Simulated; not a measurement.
GeH4 on a (100) slab of Cu (Fm-3m (No. 225)), 4 planes, outer planes Cu (top) and Cu (bottom), 1 a cell of 25.4 Å², relaxed and still whole (its atoms last):

```
CELL_PARAMETERS angstrom
5.03937 0.00000 0.00000
0.00000 5.03937 0.00000
0.00000 0.00000 25.77326
ATOMIC_POSITIONS crystal
Cu 0.25000 0.25000 0.31040
Cu 0.25000 0.75000 0.31040
Cu 0.75000 0.25000 0.31040
Cu 0.75000 0.75000 0.31040
Cu 0.50000 0.50000 0.37953
Cu 0.50000 0.00000 0.37953
Cu 0.00000 0.50000 0.37953
Cu 0.00000 0.00000 0.37953
Cu 0.75021 0.75329 0.44992
Cu 0.75016 0.24620 0.44994
Cu 0.25009 0.75450 0.45011
Cu 0.25008 0.24475 0.45015
Cu 0.00186 0.99948 0.52196
Cu 0.00114 0.49918 0.51648
Cu 0.49828 0.00073 0.52186
Cu 0.49952 0.50029 0.51649
Ge 0.74887 0.99419 0.60561
H 0.75180 0.24347 0.64069
H 0.42765 0.00014 0.58407
H 0.74576 0.74236 0.64003
H 0.07038 0.99268 0.58442
```

Computed with DFT PBE+D3(BJ), scalar-relativistic, plane waves, PAW. Plane waves to 420 eV, a k mesh through Γ of 4×4×1 on the computed 21-atom cell and Gaussian smearing (0.10 eV); no spin polarisation. The cell repeats along c with a dipole correction in the vacuum.

It binds with 0.80 eV a molecule against the clean slab and the free molecule (no zero-point or thermal terms); its shortest contact is H–Cu 1.64 Å. Take first-order desorption with no barrier to adsorption, no reaction on the face and an assumed prefactor of 10^13 s⁻¹.

Problem. How long does a molecule stay at 300 K?

Solution. τ = ν⁻¹·exp(E/k_BT) with k_BT = 0.0259 eV: E/k_BT = 30.9, so τ ≈ 3×10^0 s. It leaves within a purge of seconds.

Problem. Where does its peak lie in a desorption experiment heated at 2 K/s?

Solution. The peak obeys E/(k_B·T_p²) = (ν/β)·exp(−E/k_BT_p). Solving gives T_p ≈ 295 K (E/k_BT_p = 31.5). An error of 0.1 eV in E moves it by about 37 K, and larger molecules have larger prefactors, which lowers it.

Problem. Is this physisorption or chemisorption?

Solution. The tightest contact, Ge–Cu 2.50 Å, is 0.99 times the sum of covalent radii, and deformation and lateral interaction add up to +0.80 eV. This is chemisorption.

The molecule may also break up before it leaves, which wasn't tried.

Wall time of the runs, where recorded: PBE+D3(BJ) cell relaxation, 3.8 s on 8 threads; PBE+D3(BJ) single point (3 runs, 5 to 21 atoms), 1.2 to 11 s each on 8 threads; PBE+D3(BJ) relaxation (4 runs, 5 to 21 atoms), 13 s to 5.7 min each on 4 to 8 threads. They ran on various Arm Neoverse and Intel Xeon processors. Launch command of the longest: `dft run input.yaml --threads 8 --pin off --max-ram 20480MiB --backend cpu --events-out ev --progress --plain --runs-dir out`. Each time covers all that its run computed. The hosts were shared, so the times are rough. The program was a development build.
